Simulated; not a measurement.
Lattice dynamics at Γ of ZnSe (P6_3mc)

Perturbation theory with PBEsol on the PBEsol cell, ground state and force constants on a 6×6×4 mesh. (Simulation; spin polarisation is off.)

Space group P6_3mc (No. 186), hexagonal; conventional cell a = 3.977 Å, c = 6.531 Å, 22.37 Å³ an atom. Zn is surrounded by 4 Se at 2.44 Å; Se is surrounded by 4 Zn at 2.44 Å.

```xyz
4
Lattice="3.9775 0.0000 0.0000 -1.9887 3.4446 0.0000 0.0000 0.0000 6.5310" Properties=species:S:1:pos:R:3 pbc="T T T"
Zn    0.0000    2.2964    0.0360
Zn    1.9887    1.1482    3.3015
Se    0.0000    2.2964    2.4784
Se    1.9887    1.1482    5.7439
```

Optical modes without the longitudinal term:
```json
{"ω (cm⁻¹)": "51", "degeneracy": "2", "IR intensity, summed over the level ((D/Å)²/amu)": "0.00"}
{"ω (cm⁻¹)": "170", "degeneracy": "1", "IR intensity, summed over the level ((D/Å)²/amu)": "0.00"}
{"ω (cm⁻¹)": "206", "degeneracy": "2", "IR intensity, summed over the level ((D/Å)²/amu)": "0.00"}
{"ω (cm⁻¹)": "208", "degeneracy": "1", "IR intensity, summed over the level ((D/Å)²/amu)": "5.50"}
{"ω (cm⁻¹)": "210", "degeneracy": "2", "IR intensity, summed over the level ((D/Å)²/amu)": "9.69"}
{"ω (cm⁻¹)": "214", "degeneracy": "1", "IR intensity, summed over the level ((D/Å)²/amu)": "0.00"}
```

All optical modes at Γ are real, from 51 to 214 cm⁻¹ without the longitudinal term; this says nothing of other wave vectors. With the long-range field the highest mode reaches 247 cm⁻¹. The program warns that the force constants, and all that is formed from them, aren't settled on this k mesh. Of the real levels 2 are infrared active, the strongest at 210 cm⁻¹.

The electronic dielectric tensor ε∞ is 7.21 along x and y, 7.37 along z. With the ions relaxed, ε⁰ is 9.8 along x and y, 10.4 along z. Born charges, averaged over directions: Zn +1.98, Se -1.98 e.

For comparison, on the r2SCAN cell the mean ε∞ is 7.10 with PBE (ground state on 6×6×4; least gap 1.33 eV).

The runs are scalar-relativistic, without spin-orbit coupling.

Run times: 6 timed runs behind this needed 23 s to 4.3 min of wall time each (median 42 s), on 2 threads of Arm Neoverse N1. Among them: PBEsol relaxation (4 atoms), 23 s; PBE relaxation (4 atoms), 25 s; PBE band structure (4 atoms), 27 s; r2SCAN relaxation (4 atoms), 57 s; PBEsol phonon run, 4.3 min. Launch command: `dft run input.yaml --threads 2 --pin off --max-ram 2211MiB --backend cpu --events-out ev --progress --plain --runs-dir out`. Each time covers all that its run computed. The hosts were shared, and the program was a development build.
